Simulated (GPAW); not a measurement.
Runs of GPAW 26.7.0 on AlCu3. The structure is cubic, space group Fm-3m (No. 225). The conventional cell has a = 5.776 Å, b = 5.776 Å, c = 5.776 Å, α = 90.00°, β = 90.00°, γ = 90.00°. Cu (site symmetry -43m) has 4 Al at 2.50 Å and 4 Cu at 2.50 Å as nearest neighbours. Cu (site symmetry m-3m) has 8 Cu at 2.50 Å as nearest neighbours. Al (site symmetry m-3m) has 8 Cu at 2.50 Å as nearest neighbours. The cell comes from a database or a generator and needn't be the stable form of this composition.

```csv
task,level,potentials or basis,cell,optimizer,fmax,max steps,convergence,band path,gap on the mesh (eV),pressure (GPa),V0 of scaled cells (Å³/atom),relaxed volume (Å³/atom),B0 (GPa)
equation of state,LDA,"the program's PAW data sets (release 1.2.1) made for this functional, pw",as given,-,-,-,-,-,-,-,(c),-,166
relaxation of cell and atoms,PBEsol+D3,"PAW data sets generated in the run's folder for this functional, pw",relaxed,BFGS,0.02 eV/Å,60,density=1e-05 forces=0.0001,-,none,0.3,-,11.60,-
relaxation of cell and atoms,PBEsol+D4,"PAW data sets generated in the run's folder for this functional, pw",relaxed,BFGS,0.02 eV/Å,60,density=1e-05 forces=0.0001,-,none,0.1,-,11.81,-
band structure,LDA,"the program's PAW data sets (release 1.2.1) made for this functional, pw",as given,-,-,-,-,"GXWKGLUWLK,UX",-,-5.3,-,-,-
band structure,PBEsol,"PAW data sets generated in the run's folder for this functional, pw",as given,-,-,-,-,"GXWKGLUWLK,UX",-,(d),-,-,-
relaxation of cell and atoms,PBEsol+D3(BJ)+ATM,"PAW data sets generated in the run's folder for this functional, pw",relaxed,BFGS,0.02 eV/Å,60,density=1e-05 forces=0.0001,-,none,0.1,-,(b),-
relaxation of cell and atoms,PBEsol,"PAW data sets generated in the run's folder for this functional, pw",relaxed,BFGS,0.02 eV/Å,60,density=1e-05 forces=0.0001,-,none,0.0,-,(a),-
equation of state,PBEsol,"PAW data sets generated in the run's folder for this functional, pw",as given,-,-,-,-,-,-,-,12.11,-,149
relaxation of cell and atoms,PBEsol+D3(BJ),"PAW data sets generated in the run's folder for this functional, pw",relaxed,BFGS,0.02 eV/Å,60,density=1e-05 forces=0.0001,-,none,0.0,-,11.59,-
```

Alike in all rows: no spin polarisation; k mesh 8 × 8 × 8; cutoff (eV) 600; smearing fermi-dirac 0.05 eV.

Problem. Estimate the missing entries.

Solution. (a) 12.10; (b) 11.71; (c) 11.65; (d) 0.7.

Caveats: the real-space grid changes only in steps as the cell moves (some runs); pairwise dispersion overbinds metals, which lowers pressure and volume (some runs).

A k mesh can miss the band edges.

A gap of «none» marks a metal or a gap under the smearing width.

Not every run made on this cell is shown here.

Timing: 9 timed runs behind this (inputs of 4 atoms) needed 88 s to 6.3 min of wall time each (median 3.4 min), on one thread of various Arm Neoverse and Intel Xeon processors. Of these: LDA band structure, 88 s; PBEsol band structure, 89 s; PBEsol cell relaxation, 3 min; PBEsol+D3 cell relaxation, 3.4 min; PBEsol+D3(BJ) cell relaxation, 4.1 min; PBEsol+D4 cell relaxation, 6.3 min. Each time covers all that its run computed. The hosts were shared with other jobs.
